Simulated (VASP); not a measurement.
# HfH2 (I4/mmm) in VASP: a series of runs

Runs on HfH2. Level: PBEsol. Tasks: single point.

Program: VASP 6.6.1. These are calculated values, not measurements. Logs are shortened: lines on timing, memory, paths and dates and some standing lists are left out, and cuts for length are marked.

## (1) Starting point

Symmetry: I4/mmm, No. 139, tetragonal system. The conventional cell has a = 3.478 Å, b = 3.478 Å, c = 4.361 Å, α = 90.00°, β = 90.00°, γ = 90.00°. Around Hf (site symmetry 4/mmm) lie 8 H at 2.05 Å. H (site symmetry -4m2) has 4 Hf at 2.05 Å and 2 H at 2.18 Å as nearest neighbours.

## (2) Single point, PBEsol

INCAR

```
PREC = Accurate
ENCUT = 460
EDIFF = 1E-6
ISMEAR = 1
SIGMA = 0.15
LREAL = Auto
LASPH = True
NELM = 100
ALGO = Normal
ISIF = 2
LWAVE = False
LCHARG = False
GGA = PS
NBANDS = 13
ADDGRID = False
```

KPOINTS

```
Automatic mesh
0
Gamma
  10 10 10
```

POSCAR

```
HfH2
1.0
   -1.7390000000      1.7390000000      2.1805000000
    1.7390000000     -1.7390000000      2.1805000000
    1.7390000000      1.7390000000     -2.1805000000
Hf H
1 2
Direct
    0.0000000000      0.0000000000      0.0000000000
    0.2500000000      0.7500000000      0.5000000000
    0.7500000000      0.2500000000      0.5000000000
```

Potentials or basis: VASP PAW PBE potentials, release 64 (Hf_pv, H_s).

Command:

```
$ cat potpaw_PBE.64/Hf_pv/POTCAR potpaw_PBE.64/H_s/POTCAR > POTCAR
$ mpirun -np 1 vasp_std > vasp.out
```

OUTCAR:

```text
PREC = Accurate
   ENCUT = 460
   EDIFF = 1E-6
   ISMEAR = 1
   LREAL = Auto
   LASPH = True
   NELM = 100
   ISIF = 2
   GGA = PS

 Found    102 irreducible k-points:

 Following reciprocal coordinates:
            Coordinates               Weight
  0.000000  0.000000  0.000000      1.000000
  0.100000 -0.000000  0.000000      8.000000
  0.200000 -0.000000  0.000000      8.000000
  0.300000 -0.000000  0.000000      8.000000
  0.400000  0.000000  0.000000      8.000000
  0.500000  0.000000  0.000000      4.000000
   k-points           NKPTS =    102   k-points in BZ     NKDIM =    102   number of bands    NBANDS=     13
   number of dos      NEDOS =    301   number of ions     NIONS =      3
   total plane-waves  NPLWV =  13824
   dimension x,y,z NGX =    24 NGY =   24 NGZ =   24
   dimension x,y,z NGXF=    48 NGYF=   48 NGZF=   48
   ions per type =               1   2
   NGX,Y,Z   is equivalent  to a cutoff of  12.14, 12.14, 12.14 a.u.
   NGXF,Y,Z  is equivalent  to a cutoff of  24.28, 24.28, 24.28 a.u.
 SYSTEM =  unknown system
   PREC   = accura    normal or accurate (medium, high low for compatibility)
   ISTART =      0    job   : 0-new  1-cont  2-samecut
   ICHARG =      2    charge: 1-file 2-atom 10-const
   ISPIN  =      1    spin polarized calculation?
   LNONCOLLINEAR =      F non collinear calculations
   LSORBIT =      F    spin-orbit coupling
   LASPH  =      T    aspherical Exc in radial PAW
   ENCUT  =  460.0 eV  33.81 Ry    5.81 a.u.   5.75  5.75  5.75*2*pi/ulx,y,z
   NELM   =    100;   NELMIN=  2; NELMDL= -5     # of ELM steps
   EDIFF  = 0.1E-05   stopping-criterion for ELM
   LREAL  =      T    real-space projection
   EDIFFG = 0.1E-04   stopping-criterion for IOM
   NSW    =      0    number of steps for IOM
   IBRION =     -1    ionic relax: 0-MD 1-quasi-New 2-CG
   NFREE  =      0    steps in history (QN), initial steepest desc. (CG)
   ISIF   =      2    stress and relaxation
   ISYM   =      2    0-nonsym 1-usesym 2-fastsym
   POTIM  = 0.5000    time-step for ionic-motion
   TEBEG  =    0.0;   TEEND  =   0.0 temperature during run
   PSTRESS=    0.0 pullay stress
   NELECT =      12.0000    total number of electrons
   NUPDOWN=      -1.0000    fix difference up-down
   EMIN   =  10.00;   EMAX   =-10.00  energy-range for DOS
   EFERMI =   0.00;   METHOD = LEGACY
   ISMEAR =     1;   SIGMA  =   0.15  broadening in eV -4-tet -1-fermi 0-gaus
   EFERMI_NEDOS =   21; number of points for ismear=-14 and -15
   IALGO  =     38    algorithm
   IMIX   =      4    mixing-type and parameters
     AMIX     =   0.40;   BMIX     =  1.00
     AMIX_MAG =   1.60;   BMIX_MAG =  1.00
  volume/ion in A,a.u.               =       8.79        59.33
  Fermi-wavevector in a.u.,A,eV,Ry     =   1.259109  2.379372 21.570088  1.585357
  Thomas-Fermi vector in A             =   2.392686
   LORBIT       =      0    0 simple, 1 ext, 2 COOP (PROOUT), +10 PAW based schemes
   GGA     = PS    functional components
   LHFCALC =     F    Hartree Fock is set to
   AEXX    =    0.0000 exact exchange contribution
   IVDW    =     0    specifies the selected vdW correction
   LEPSILON=     F    determine dielectric tensor
   LRPA    =     F    only Hartree local field effects (RPA)
 non-spin polarized calculation
 Methfessel and Paxton  Order N= 1 SIGMA  =   0.15
  energy-cutoff  :      460.00
  volume of cell :       26.38
 maximum number of plane-waves:       604
   NGX = 11   NGY = 11   NGZ = 11

 number of electron      11.9999999 magnetization

 Free energy of the ion-electron system (eV)
  ---------------------------------------------------
  ext. energy  EPLUGINS =         0.00000000
  ---------------------------------------------------
  free energy    TOTEN  =       -18.84020306 eV

  energy without entropy =      -18.84113163  energy(sigma->0) =      -18.84051259

 E-fermi :   5.2139     XC(G=0): -11.5322

 val. band max:        5.1969091541   @ k =  -0.2000   0.1000  -0.0000
 cond. band min:       5.2434835519   @ k =  -0.2000   0.2000   0.0000
 fundamental gap:      0.0465743978
 Fermi energy:         5.2139044203

 k-point     1 :       0.0000    0.0000    0.0000
  band No.  band energies     occupation
      1     -25.7080      2.00000
      2     -25.7080      2.00000
      3     -25.6485      2.00000
      4      -6.0366      2.00000
      5       3.9785      2.00000
      6       4.7449      2.00009
      7       4.7449      2.00009
      8       5.5286     -0.01150
      9       7.0720     -0.00000
     10       8.4109      0.00000
     11      16.6107      0.00000
     12      17.0552      0.00000
     13      17.0552      0.00000

 k-point     2 :       0.1000   -0.0000    0.0000
  band No.  band energies     occupation
      1     -25.7524      2.00000
      2     -25.7191      2.00000
      3     -25.6647      2.00000
      4      -5.7629      2.00000
      5       2.5279      2.00000
      6       4.8607      2.00433
      7       5.3109      0.12012
      8       6.8631     -0.00000
      9       7.0043     -0.00000
     10       8.2320      0.00000
     11      15.1814      0.00000
     12      17.6376      0.00000
     13      17.6599      0.00000
[... 33 lines left out ...]
 k-point     5 :       0.4000    0.0000    0.0000
  band No.  band energies     occupation
      1     -26.2040      2.00000
      2     -25.8119      2.00000
      3     -25.6997      2.00000
      4      -3.3517      2.00000
      5      -0.0401      2.00000
      6       4.5116      2.00000
      7       5.8423     -0.00000
      8       8.6525      0.00000
      9       9.3095      0.00000
     10      10.0101      0.00000
     11      12.2966      0.00000
     12      16.0091      0.00000
     13      17.4212      0.00000

 k-point     6 :       0.5000    0.0000    0.0000
  band No.  band energies     occupation
      1     -26.2554      2.00000
      2     -25.8227      2.00000
      3     -25.7028      2.00000
      4      -3.1420      2.00000
      5       0.0432      2.00000
      6       4.4058      2.00000
      7       5.7757     -0.00000
      8       9.0032      0.00000
      9       9.7844      0.00000
     10      10.0347      0.00000
     11      11.4891      0.00000
     12      16.3009      0.00000
     13      17.0272      0.00000

 [... further k-points ...]

------------------------ aborting loop because EDIFF is reached ----------------------------------------

  FORCE on cell =-STRESS in cart. coord.  units (eV):
  Direction    XX          YY          ZZ          XY          YZ          ZX
  --------------------------------------------------------------------------------------
  -------------------------------------------------------------------------------------
  Total       -0.8890597     -0.8890597     -1.0139538      0.0000000      0.0000000     -0.0000000
  in kB      -54.0040441    -54.0040441    -61.5904685      0.0000000      0.0000000     -0.0000000
  external PRESSURE =     -56.5328523 kB  Pullay stress =       0.0000000 kB

 VOLUME and BASIS-vectors are now :
 -----------------------------------------------------------------------------
  energy-cutoff  :      460.00
  volume of cell :       26.38
      direct lattice vectors                 reciprocal lattice vectors
    -1.739000000  1.739000000  2.180500000     0.000000000  0.287521564  0.229305205
     1.739000000 -1.739000000  2.180500000     0.287521564  0.000000000  0.229305205
     1.739000000  1.739000000 -2.180500000     0.287521564  0.287521564  0.000000000

 POSITION                                       TOTAL-FORCE (eV/Angst)
 -----------------------------------------------------------------------------------
      0.00000      0.00000      0.00000         0.000000     -0.000000      0.000000
      1.73900     -0.00000      1.09025        -0.000000     -0.000000      0.000000
     -0.00000      1.73900      1.09025         0.000000      0.000000     -0.000000
 -----------------------------------------------------------------------------------
    total drift:                                0.000000      0.000000      0.000000

  FREE ENERGIE OF THE ION-ELECTRON SYSTEM (eV)
  ---------------------------------------------------
  free  energy   TOTEN  =       -18.8402030640 eV

  energy  without entropy=      -18.8411316277  energy(sigma->0) =      -18.84051259
```

stdout:

```text
POSCAR found type information on POSCAR HfH
 POSCAR found :  2 types and       3 ions
 scaLAPACK will be used
 -----------------------------------------------------------------------------
|                                                                             |
|                                                                             |
|     You have a (more or less) 'small supercell' and for smaller cells       |
|     it is recommended to use the reciprocal-space projection scheme!        |
|     The real-space optimization is not efficient for small cells and it     |
|     is also less accurate ...                                               |
|     Therefore, set LREAL=.FALSE. in the INCAR file.                         |
|                                                                             |
 -----------------------------------------------------------------------------

 -----------------------------------------------------------------------------
|                                                                             |
|                                                                             |
|     You enforced a specific xc type in the INCAR file but a different       |
|     I HOPE YOU KNOW WHAT YOU ARE DOING!                                     |
|                                                                             |
 -----------------------------------------------------------------------------

 LDA part: xc-table for (Slater+PW92), standard interpolation
 POSCAR, INCAR and KPOINTS ok, starting setup
 FFT: planning ... GRIDC
 FFT: planning ... GRID_SOFT
 FFT: planning ... GRID
 WAVECAR not read
 entering main loop
```

Run time: 21 s. Hardware: 1 thread of Intel Xeon 6975P-C (Granite Rapids), shared host; peak memory 0.15 GiB.

These settings aren't checked as converged: the numbers below hold their error.

Results:

```
Free energy            : -18.8402 eV
Pressure               : -5.7 GPa
Band gap on the k mesh : none (metal or under the smearing width)
```

Caveat: the PAW data sets were made with another functional, which shifts forces and pressure a little.

## (3) Single point, PBEsol

Edit INCAR of step 2 so:

```diff
@@ -2,6 +2,6 @@
 ENCUT = 460
-EDIFF = 1E-6
+EDIFF = 0.01
 ISMEAR = 1
 SIGMA = 0.15
-LREAL = Auto
+LREAL = False
 LASPH = True
```

KPOINTS is that of step 2.

POSCAR is that of step 2.

Potentials or basis: VASP PAW PBE potentials, release 64 (Hf_pv, H_s).

Command:

```
$ cat potpaw_PBE.64/Hf_pv/POTCAR potpaw_PBE.64/H_s/POTCAR > POTCAR
$ mpirun -np 1 vasp_std > vasp.out
```

Wall time 6.6 s (1 thread of Intel Xeon 6975P-C (Granite Rapids), shared host); peak memory 0.15 GiB.

These settings aren't checked as converged: the numbers below hold their error.

What came out:

- Free energy: -18.8399 eV
- Pressure: -6.9 GPa
- Band gap on the k mesh: none (metal or under the smearing width)

Caveat: the PAW data sets were made with another functional, which shifts forces and pressure a little.

## (4) Single point, PBEsol

Edit INCAR of step 3 so:

```diff
@@ -2,3 +2,3 @@
 ENCUT = 460
-EDIFF = 0.01
+EDIFF = 0.001
 ISMEAR = 1
```

KPOINTS is that of step 3.

POSCAR is that of step 3.

Command:

```
$ cat potpaw_PBE.64/Hf_pv/POTCAR potpaw_PBE.64/H_s/POTCAR > POTCAR
$ mpirun -np 1 vasp_std > vasp.out
```

Run time: 7.1 s. Hardware: 1 thread of Intel Xeon 6975P-C (Granite Rapids), shared host; peak memory 0.15 GiB.

The run converged, but some of its settings lie outside the range that counts as converged, so its numbers aren't taken as properties of the crystal.

What came out:

```yaml
Free_energy: -18.8398 eV
Pressure: -5.6 GPa
Band_gap_on_the_k_mesh: none (metal or under the smearing width)
```

Caveat: the PAW data sets were made with another functional, which shifts forces and pressure a little.

## (5) Single point, PBEsol

Edit INCAR of step 4 so:

```diff
@@ -2,3 +2,3 @@
 ENCUT = 460
-EDIFF = 0.001
+EDIFF = 1E-4
 ISMEAR = 1
```

KPOINTS is that of step 4.

POSCAR is that of step 4.

Command:

```
$ cat potpaw_PBE.64/Hf_pv/POTCAR potpaw_PBE.64/H_s/POTCAR > POTCAR
$ mpirun -np 1 vasp_std > vasp.out
```

Run time: 7 s. Hardware: 1 thread of Intel Xeon 6975P-C (Granite Rapids), shared host; peak memory 0.15 GiB.

These settings aren't checked as converged: the numbers below hold their error.

What came out:

```yaml
Free_energy: -18.8398 eV
Pressure: -5.6 GPa
Band_gap_on_the_k_mesh: none (metal or under the smearing width)
```

Caveat: the PAW data sets were made with another functional, which shifts forces and pressure a little.

## (6) For comparison

An earlier run on the cell as given: functional PBE; potentials or basis VASP PAW PBE potentials, release 64 (Hf_pv, H); cutoff 520 eV; k mesh 11 × 11 × 11; occupations fermi-dirac, width 0.05 eV; no spin polarisation.

* Pressure: -1.3 GPa
* Band gap on the k mesh: none (metal or under the smearing width)
